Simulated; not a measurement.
# C (Fd-3m)

The calculation used DFT PBE, scalar-relativistic, plane waves, PAW.

Plane waves to 420 eV, a k mesh through Γ of 12×12×12 on the computed 2-atom cell and Gaussian smearing (0.02 eV); no spin polarisation.

The structure is relaxed at this level of theory with its symmetry kept.

```xyz
2
Lattice="0.0000 1.7857 1.7857 1.7857 0.0000 1.7857 1.7857 1.7857 0.0000" Properties=species:S:1:pos:R:3 pbc="T T T"
C     0.0000    0.0000    0.0000
C     0.8929    0.8929    0.8929
```

Task: Formation energy from the elements' standard states (uncorrected)?

Result: +0.136 eV/atom.

Task: Kohn–Sham band gap?

Result: 4.13 eV.

Task: Löwdin character of the top 1 eV of the valence band?

Result: C 2p 98 %.

Task: Löwdin character of the lowest 1 eV of the conduction band?

Result: C 2p 53 %, C 2s 38 %, unprojected 9 %.

Timing: of two timed runs behind this (inputs of 2 to 4 atoms), the shorter took 2.5 s of wall time and the longer 18 s, on one thread of Arm Neoverse V2 (where recorded). Some hosts were shared, so the times are rough. The program was a development build.
